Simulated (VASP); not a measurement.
# FeCo (Pm-3m) in VASP: further runs

The runs below take FeCo through single point, relaxation of cell and atoms, with BLYP.

Program: VASP 6.6.1. These are calculated values, not measurements. Logs are shortened: lines on timing, memory, paths and dates and some standing lists are left out, and cuts for length are marked.

### 1 The cell of the first run

Symmetry: Pm-3m, No. 221, cubic system. The conventional cell has a = 2.885 Å, b = 2.885 Å, c = 2.885 Å, α = 90.00°, β = 90.00°, γ = 90.00°. Within 3.3 Å of Fe (site symmetry m-3m) lie 8 Co at 2.50 Å and 6 Fe at 2.88 Å. Within 3.3 Å of Co (site symmetry m-3m) lie 8 Fe at 2.50 Å and 6 Co at 2.88 Å.

### 2 Single point, BLYP, collinear spin, ferromagnetic start

The input, INCAR:

```
SYSTEM = FeCo
AGGAC = 1.0
AGGAX = 1.0
ALDAC = 0.0
ALDAX = 1.0
ALGO = Normal
EDIFF = 1E-6
ENCUT = 520
GGA = B5
ISIF = 2
ISMEAR = 0
ISPIN = 2
LASPH = .True.
LCHARG = .False.
LMAXMIX = 4
LORBIT = 11
LREAL = .False.
LWAVE = .False.
MAGMOM = 4 3
NBANDS = 20
NELM = 150
PREC = Accurate
SIGMA = 0.1
```

The input, KPOINTS:

```
k-points
0
Gamma
  12 12 12
  0 0 0
```

The input, POSCAR:

```
FeCo
1.0
    2.8846904956      0.0000000000      0.0000000000
    0.0000000000      2.8846904956      0.0000000000
    0.0000000000      0.0000000000      2.8846904956
Fe Co
1 1
Direct
    0.5000000000      0.5000000000      0.5000000000
    0.0000000000      0.0000000000      0.0000000000
```

Potentials or basis: VASP PAW PBE potentials, release 64 (Fe, Co).

Run with:

```bash
$ cat potpaw_PBE.64/Fe/POTCAR potpaw_PBE.64/Co/POTCAR > POTCAR
$ mpirun -np 1 vasp_std > vasp.out
```

OUTCAR:

```text
SYSTEM = FeCo
   EDIFF = 1E-6
   ENCUT = 520
   GGA = B5
   ISIF = 2
   ISMEAR = 0
   ISPIN = 2
   LASPH = .True.
   LORBIT = 11
   LREAL = .False.
   NELM = 150
   PREC = Accurate

 ion  position               nearest neighbor table
   1  0.500  0.500  0.500-   2 2.50   2 2.50   2 2.50   2 2.50   2 2.50   2 2.50   2 2.50   2 2.50

   2  0.000  0.000  0.000-   1 2.50   1 2.50   1 2.50   1 2.50   1 2.50   1 2.50   1 2.50   1 2.50

  LATTYP: Found a simple cubic cell.
 ALAT       =     2.8846904956

  Lattice vectors:

 A1 = (   2.8846904956,   0.0000000000,   0.0000000000)
 A2 = (   0.0000000000,   2.8846904956,   0.0000000000)
 A3 = (   0.0000000000,   0.0000000000,   2.8846904956)

Analysis of symmetry for initial positions (statically):
=====================================================================
 Subroutine PRICEL returns:
 Original cell was already a primitive cell.

 Routine SETGRP: Setting up the symmetry group for a
 simple cubic supercell.

 Subroutine GETGRP returns: Found 48 space group operations
 (whereof 48 operations were pure point group operations)
 out of a pool of 48 trial point group operations.

The static configuration has the point symmetry O_h .

Analysis of symmetry for dynamics (positions and initial velocities):
=====================================================================
 Subroutine PRICEL returns:
 Original cell was already a primitive cell.

 Routine SETGRP: Setting up the symmetry group for a
 simple cubic supercell.

 Subroutine GETGRP returns: Found 48 space group operations
 (whereof 48 operations were pure point group operations)
 out of a pool of 48 trial point group operations.

The dynamic configuration has the point symmetry O_h .

Analysis of structural, dynamic, and magnetic symmetry:
=====================================================================
 Subroutine PRICEL returns:
 Original cell was already a primitive cell.

 Routine SETGRP: Setting up the symmetry group for a
 simple cubic supercell.

 Subroutine GETGRP returns: Found 48 space group operations
 (whereof 48 operations were pure point group operations)
 out of a pool of 48 trial point group operations.

The overall configuration has the point symmetry O_h .

 Subroutine INISYM returns: Found 48 space group operations
 (whereof 48 operations are pure point group operations),
 and found     1 'primitive' translations

[... 115 lines left out ...]
  volume/ion in A,a.u.               =      12.00        81.00
  Fermi-wavevector in a.u.,A,eV,Ry     =   1.459235  2.757554 28.971795  2.129367
  Thomas-Fermi vector in A             =   2.575826
   LORBIT       =     11    0 simple, 1 ext, 2 COOP (PROOUT), +10 PAW based schemes
   GGA     = B5    functional components
   LHFCALC =     F    Hartree Fock is set to
   AEXX    =    0.0000 exact exchange contribution
   IVDW    =     0    specifies the selected vdW correction
   LEPSILON=     F    determine dielectric tensor
   LRPA    =     F    only Hartree local field effects (RPA)
 spin polarized calculation
 Gauss-broadening in eV      SIGMA  =   0.10
  energy-cutoff  :      520.00
  volume of cell :       24.00
 maximum number of plane-waves:       672
 NGX is ok and might be reduce to    24
   NGX = 11   NGY = 11   NGZ = 11

 number of electron      16.9999994 magnetization       4.4944132

 Free energy of the ion-electron system (eV)
  ---------------------------------------------------
  ext. energy  EPLUGINS =         0.00000000
  ---------------------------------------------------
  free energy    TOTEN  =       -13.37051908 eV

  energy without entropy =      -13.36264913  energy(sigma->0) =      -13.36658410

 E-fermi :   8.0721     XC(G=0): -12.2199

 val. band max:        8.0675036268   @ k =   0.5000   0.1667   0.0000
 cond. band min:       8.0723769071   @ k =   0.2500   0.2500   0.0000
 fundamental gap:      0.0048732803
 Fermi energy:         8.0720665233

 spin component 1

 k-point     1 :       0.0000    0.0000    0.0000
  band No.  band energies     occupation
      1      -0.5383      1.00000
      2       2.9657      1.00000
      3       2.9657      1.00000
      4       5.0599      1.00000
      5       5.0599      1.00000
      6       5.0599      1.00000
[... 541 lines left out ...]
     19      31.0822      0.00000
     20      33.5357      0.00000

 [... further k-points ...]

 spin component 2

 k-point     1 :       0.0000    0.0000    0.0000
  band No.  band energies     occupation
      1      -0.3958      1.00000
      2       4.8142      1.00000
      3       4.8142      1.00000
      4       6.8947      1.00000
      5       6.8947      1.00000
      6       6.8947      1.00000
[... 541 lines left out ...]
     19      31.5295      0.00000
     20      34.0036      0.00000

 [... further k-points ...]

------------------------ aborting loop because EDIFF is reached ----------------------------------------

  FORCE on cell =-STRESS in cart. coord.  units (eV):
  Direction    XX          YY          ZZ          XY          YZ          ZX
  --------------------------------------------------------------------------------------
  -------------------------------------------------------------------------------------
  Total       -0.0135779     -0.0135779     -0.0135779     -0.0000000      0.0000000     -0.0000000
  in kB       -0.9062430     -0.9062430     -0.9062430     -0.0000000      0.0000000     -0.0000000
  external PRESSURE =      -0.9062430 kB  Pullay stress =       0.0000000 kB

 VOLUME and BASIS-vectors are now :
 -----------------------------------------------------------------------------
  energy-cutoff  :      520.00
  volume of cell :       24.00
      direct lattice vectors                 reciprocal lattice vectors
     2.884690496  0.000000000  0.000000000     0.346657640  0.000000000  0.000000000
     0.000000000  2.884690496  0.000000000     0.000000000  0.346657640  0.000000000
     0.000000000  0.000000000  2.884690496     0.000000000  0.000000000  0.346657640

 POSITION                                       TOTAL-FORCE (eV/Angst)
 -----------------------------------------------------------------------------------
      1.44235      1.44235      1.44235         0.000000      0.000000      0.000000
      0.00000      0.00000      0.00000         0.000000      0.000000      0.000000
 -----------------------------------------------------------------------------------
    total drift:                                0.000000      0.000000     -0.000000

  FREE ENERGIE OF THE ION-ELECTRON SYSTEM (eV)
  ---------------------------------------------------
  free  energy   TOTEN  =       -13.3705190833 eV

  energy  without entropy=      -13.3626491264  energy(sigma->0) =      -13.36658410

 total charge

# of ion       s       p       d       tot
------------------------------------------
    1        0.456   0.474   6.185   7.116
    2        0.466   0.460   7.269   8.196
--------------------------------------------------
tot          0.923   0.934  13.454  15.311

 magnetization (x)

# of ion       s       p       d       tot
------------------------------------------
    1       -0.001  -0.042   2.811   2.768
    2       -0.011  -0.051   1.812   1.750
--------------------------------------------------
tot         -0.011  -0.092   4.623   4.519
```

stdout:

```text
POSCAR found type information on POSCAR FeCo
 POSCAR found :  2 types and       2 ions
 scaLAPACK will be used
 -----------------------------------------------------------------------------
|                                                                             |
|                                                                             |
|     You enforced a specific xc type in the INCAR file but a different       |
|     I HOPE YOU KNOW WHAT YOU ARE DOING!                                     |
|                                                                             |
 -----------------------------------------------------------------------------

 LDA part: xc-table for (Slater(with rela. corr.)+VWN5), standard interpolation
 POSCAR, INCAR and KPOINTS ok, starting setup
 FFT: planning ... GRIDC
 FFT: planning ... GRID_SOFT
 FFT: planning ... GRID
 WAVECAR not read
 entering main loop
```

Run time: 2.1 min. Hardware: 1 thread of Intel Xeon 8259CL, shared host; peak memory 0.2 GiB.

Results:

```yaml
Free_energy: -13.3705 eV
Pressure: -0.1 GPa
Net_moment: 4.49 μB per cell
Site_moments: Fe +2.77; Co +1.75 μB
Valence_electrons_inside_the_program's_atomic_spheres: Fe 7.12; Co 8.20
```

Levels at points of the mesh, in eV from the Fermi level:
Spin up:
| k point | band 8 | band 9 | band 10 | band 11 | band 12 | band 13 | band 14 | band 15 |
| --- | --- | --- | --- | --- | --- | --- | --- | --- |
| (0.00, 0.00, 0.00) | -1.97 | -0.94 | -0.94 | -0.94 | 8.91 | 8.91 | 8.91 | 14.60 |
| (0.50, 0.00, 0.00) | -2.51 | -2.05 | -1.93 | -0.89 | -0.63 | 15.52 | 15.52 | 15.73 |
| (0.50, 0.50, 0.00) | -1.75 | -0.71 | -0.71 | 0.09 | 0.09 | 5.78 | 6.00 | 17.57 |
| (0.50, 0.50, 0.50) | -1.86 | -1.72 | -1.72 | 7.56 | 7.56 | 7.56 | 7.60 | 7.60 |
Spin down:
```tsv
k point	band 2	band 3	band 4	band 5	band 6	band 7	band 8	band 9	band 10	band 11
(0.00, 0.00, 0.00)	-3.26	-3.26	-1.18	-1.18	-1.18	0.74	0.74	1.37	1.37	1.37
(0.50, 0.00, 0.00)	-4.30	-1.53	-1.13	-1.13	-1.07	-0.43	-0.32	-0.32	0.57	1.12
(0.50, 0.50, 0.00)	-3.92	-2.22	-2.22	0.18	0.18	0.45	0.54	0.70	1.34	1.57
(0.50, 0.50, 0.50)	-2.49	-2.49	-2.09	-2.09	-2.09	0.57	0.57	1.38	1.38	8.29
```

Caveat: the PAW data sets were made with another functional, which shifts forces and pressure a little.

[end of part 1 of 2]
